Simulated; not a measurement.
## CdTe: the gap under strain

CdTe, P6_3mc, a = 4.584 Å, c = 7.519 Å. This isn't the usual stable structure of the compound. The program: PBEsol, PAW, 420 eV, Γ-centred 6×6×4 mesh on 4 atoms, Gaussian smearing 0.02 eV; no spin polarisation. Series: equal strain along all axes, cell held, atoms relaxed; x is the strain in per cent. The gap is sought over the whole zone.

| x (%) | gap y (eV) |
| --- | --- |
| -6.0 | ? |
| -4.0 | 1.067 |
| -2.0 | 0.871 |
| 0.0 | 0.684 |
| 2.0 | 0.506 |
| 4.0 | 0.343 |
| 6.0 | 0.194 |

Problem. Fit y = E0 + c1 x + c2 x² to the other rows, give the deformation potential for this strain, and predict the missing gap.

Solution. Least squares on the rows shown. y = 0.6826 − 0.09048 x + 0.001478 x². The deformation potential is 100 c1 = -9.05 eV per unit strain of each axis, or a third of that, -3.02 eV, as the usual dE_g/d ln V. At x = -6.0 the fit asked for gives 1.279 eV. The run gave 1.269 eV, so the fit is 0.010 eV too high, 0.93 % of the span of the series, against an rms of 0.001 eV on the fitted rows. The row lies outside the fitted range. With a term in x³ added, a fit to the same known rows predicts 1.269 eV, so most of the miss is curvature that the known rows already hold.

Spin-orbit coupling is left out, which matters for the bands of heavy elements. Semilocal functionals give gaps under the measured ones; changes of the gap mostly carry over better.

Run times: 14 of the runs behind this (inputs of 4 atoms) took 8.6 to 35 s of wall time each (median 12 s), on one thread of Arm Neoverse V1 or Intel Xeon 6975P-C (Granite Rapids). Of these: PBEsol relaxation (6 runs), 8.6 to 12 s each; PBEsol single point, 12 s. Each time covers all that its run computed. The hosts were shared, and the program was a development build.
